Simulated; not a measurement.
YMg$_{7}$: pressure against volume

YMg$_{7}$, Fm-3m, a = 9.268 Å. The structure is a Materials Project entry; whether it is the stable form wasn't checked. The program: PBE, PAW, 420 eV, Γ-centred 8×8×8 mesh on 8 atoms, Gaussian smearing 0.10 eV; no spin polarisation. Symmetry fixes shape and atoms, so the cell is only scaled; pressure is positive in compression.

| V (Å³/atom) | P (GPa) |
| --- | --- |
| 21.892 | ? |
| 22.639 | 4.01 |
| 23.385 | 2.47 |
| 24.131 | 1.14 |
| 24.878 | -0.01 |
| 25.624 | -1.01 |
| 26.370 | -1.87 |
| 27.365 | -2.84 |

Q: Take V0 = 24.878 Å³/atom, count pressures from its P0 = -0.01 GPa, fit the third-order Birch–Murnaghan form to the other rows, and predict the missing pressure.

A: With the Eulerian strain f = ½[(V0/V)^(2/3) − 1] and y = (P − P0)/[3f(1 + 2f)^(5/2)], the form is the line y = B0 + 1.5 B0 (B0′ − 4) f. Rows (f, y): 0.03245, 35.3; 0.02106, 35.4; 0.01027, 35.5; -0.00975, 35.9; -0.01904, 35.9; -0.03077, 35.9. Means f = 0.0007033, y = 35.650; Σ(Δf)² = 0.003003, ΣΔfΔy = -0.03305; the slope is their ratio. y = 35.66 − 11.01 f GPa, so B0 = 35.7 GPa and B0′ = 4 + 2 × (-11.01)/(3 × 35.66) = 3.79. At V = 21.892, f = 0.04449, y = 35.17 and P = 5.80 GPa. The run gave 5.80 GPa, the same to the digits shown.

Cost: 8 runs of about 2 core-minutes in all, on AMD EPYC 7R13 Processor (Zen 3) (shared hosts).